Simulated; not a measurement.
How much do the gradients of InH3O3 depend on the method?

Cell: a computed structure from the Materials Project (it need not be an observed phase).

```cif
data_InH3O3
_symmetry_space_group_name_H-M 'R-3:H'
_symmetry_Int_Tables_number 148
_cell_length_a 11.2986
_cell_length_b 11.2986
_cell_length_c 6.8418
_cell_angle_alpha 90.000
_cell_angle_beta 90.000
_cell_angle_gamma 120.000
loop_
_atom_site_label
_atom_site_type_symbol
_atom_site_symmetry_multiplicity
_atom_site_Wyckoff_symbol
_atom_site_fract_x
_atom_site_fract_y
_atom_site_fract_z
In1 In 9 d 0.8333 0.6667 0.1667
In4 In 3 b 0.0000 0.0000 0.5000
H5 H 18 f 0.3078 0.0665 0.5182
H7 H 18 f 0.8050 0.9242 0.2379
O17 O 18 f 0.3923 0.1130 0.4392
O19 O 18 f 0.8431 0.0059 0.3239
```

One atom of each set is listed; the run and its k-mesh use a cell of 28 atoms with edges of 6.91, 6.91, 6.91 Å.

First run. The numbers come from a DFT calculation (PBE, plane waves and PAW, scalar-relativistic, 420 eV cutoff, Γ-centred 5×5×5 k-points, Fermi–Dirac smearing 0.02 eV).

```
site  V_zz (10²¹ V/m²)     η
 In1              4.58  0.31
 In4             -0.32  0.00
  H5              3.26  0.05
  H7              3.03  0.07
 O17              8.34  0.96
 O19             -8.11  0.77
```

Second run. The same atoms and settings, except that the functional is r2SCAN and the cutoff is 500 eV.

Question: Given the first result, estimate the second.

Answer: 

```
site    V_zz     η  change of V_zz
 In1    4.51  0.34           -0.07
 In4  -0.081  0.00           +0.24
  H5    3.18  0.05           -0.08
  H7    2.94  0.07           -0.09
 O17    8.91  0.87           +0.57
 O19   -8.13  0.88           -0.02
```

The largest change of V_zz is on O17, from 8.34 to 8.91. In per cent, |V_zz| changes by -2 on In, -3 on H, 0 to +7 on O (all sites that start above 0.5).

Without spin–orbit coupling (the program notes it for In) the gradients can shift by some per cent, and by up to a factor of two, as the program warns.
For the first run: At this cell the principal stresses reach 5 GPa in size with PBE, which can matter for small gradients. The largest force is 0.3 eV/Å, so the atoms aren't at the calculated equilibrium and relaxing them would move these values.

Cost: of two timed runs behind this (inputs of 28 atoms), the shorter took 56 s of wall time and the longer 2.1 min, on one thread of Arm Neoverse V1. Launch command: `dft run input.yaml --threads 1 --pin off --max-ram 2560MiB --backend cpu --events-out ev --progress --plain --runs-dir out`. The hosts were shared, so the times are rough. The program was a development build.
